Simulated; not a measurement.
CuO:

```xyz
4
Lattice="0.0000 -2.1166 -2.1166 -2.1166 0.0000 -2.1166 2.1166 2.1166 -4.2331" Properties=species:S:1:pos:R:3 pbc="T T T"
Cu    0.0233   -0.0336   -4.1419
Cu    0.0233    2.0829   -6.2584
O    -0.0233    0.0336   -6.4409
O    -0.0233    0.0336   -2.2078
```

The cell comes from a database or a generator and needn't be the stable form of this composition.

* Program: an electronic-structure code
* Task: relaxation of cell and atoms
* Functional: PBEsol
* Potentials or basis: all-electron LAPW, scalar-relativistic
* Basis error allowed: 0.002 eV/atom
* k mesh: 8 × 8 × 5
* Occupations: fermi-dirac, width 0.05 eV
* Spin: no spin polarisation

At the start: volume 9.48 Å³/atom.

Q: Where does the relaxation end?

A: Over 7 steps the energy falls by 65.6 meV/atom and the volume is 9.09 Å³/atom (-4.1 %); space group Fm-3m (No. 225, to 0.05 Å).

Step by step:
```tsv
step	energy change (eV)	largest force (eV/Å)	volume (Å³)
1	0.0000	1.1388	37.93
2	-0.0915	1.0031	37.22
3	-0.2091	0.5896	36.75
4	-0.2624	0.0082	36.42
5	-0.2625	0.0004	36.36
6	-0.2625	0.0001	36.36
7	-0.2625	0.0001	36.36
```

Final structure:
```
Cu O
1.0
     0.00085   -2.09014   -2.08832
    -2.09011    0.00085   -2.08832
     2.07880    2.07884   -4.16618
Cu O
2 2
Direct
  0.50000 0.50000 0.50000
  0.00000 0.00000 0.00000
  0.75000 0.75000 0.75000
  0.25000 0.25000 0.25000
```

Caveat: the k mesh is thin for a metal, which can move the energy by tens of meV per atom; the run has no spin polarisation.

The PBEsol cell relaxation behind this (4 atoms in its input) took 18 min of wall time on 2 threads of AMD EPYC 7571, with a peak memory of 0.89 GiB. Command: `dft run input.yaml --threads 2 --pin off --max-ram 6144MiB --backend cpu --events-out ev --progress --plain --runs-dir out`. The host was shared, so the time is rough. The program was a development build.
